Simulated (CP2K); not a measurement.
# MnRh under changes of volume

One of the cells (13.746 Å³/atom); the others are scaled copies at fixed shape and fractional positions:

```
Rh Mn
1.0
     2.77893    0.00000    0.00000
     0.00000    2.77893    0.00000
     0.00000    0.00000    3.56000
Rh Mn
1 1
Direct
  0.50000 0.50000 0.50000
  0.00000 0.00000 0.00000
```

- Program: CP2K 2026.2
- Functional: PBE
- Potentials or basis: POTENTIAL_UZH Rh GTH-PBE-q17; GTH_POTENTIALS Mn GTH-PBE-q15; TZVP-MOLOPT-PBE-GTH, TZVP-MOLOPT-SR-GTH basis
- Density cutoff: 6803 eV
- k mesh: 10 × 10 × 8
- Occupations: fermi-dirac, width 0.05 eV
- Spin: collinear spin, ferromagnetic start
- Starting moments: [0.6, 4.0] μB

| volume (Å³/atom) | energy over the lowest point (meV/atom) | pressure (GPa) | moment (μB per cell) |
| --- | --- | --- | --- |
| 12.921 | ? | ? | ? |
| 13.196 | 26.19 | 10.8 | 3.32 |
| 13.471 | 11.65 | 6.8 | 3.41 |
| 13.746 | 3.51 | 3.5 | 3.52 |
| 14.021 | 0.00 | 0.6 | 3.65 |
| 14.296 | 1.10 | -2.1 | 3.74 |

What does the run at 12.921 Å³/atom give?

Energy over the lowest point 48.34 meV/atom; pressure 15.3 GPa; moment 3.23 μB per cell.

Worked out: A Birch-Murnaghan fit of order 3 (a polynomial in V^(-2/3)) to the other rows has its minimum at 14.09 Å³/atom with B0 = V·E''(V) = 121 GPa (rough, since the energies scatter) at fixed shape and positions, which overstates the stiffness. It gives 47.79 meV/atom at 12.921 Å³/atom, against the run's 48.34, and -dE/dV = 14.9 GPa, against 15.3. A parabola through the other rows of the moment, of slope 0.362 μB per Å³/atom there, extrapolates to 3.21 μB, against the run's 3.23.

Energies are extrapolated to zero smearing.

Caveats: the basis of atomic orbitals isn't converged, which shifts pressures, moduli and gaps.

Run times: 6 timed runs behind this (PBE single point; inputs of 2 atoms) took 5 to 12 min of wall time each (median 5.5 min), on one thread of Intel Xeon Platinum 8375C (Ice Lake). Launch command: `OMP_NUM_THREADS=1 cp2k.psmp -i mnrh_eos.inp -o mnrh_eos.out`. The hosts were shared with other jobs, which can slow a run.
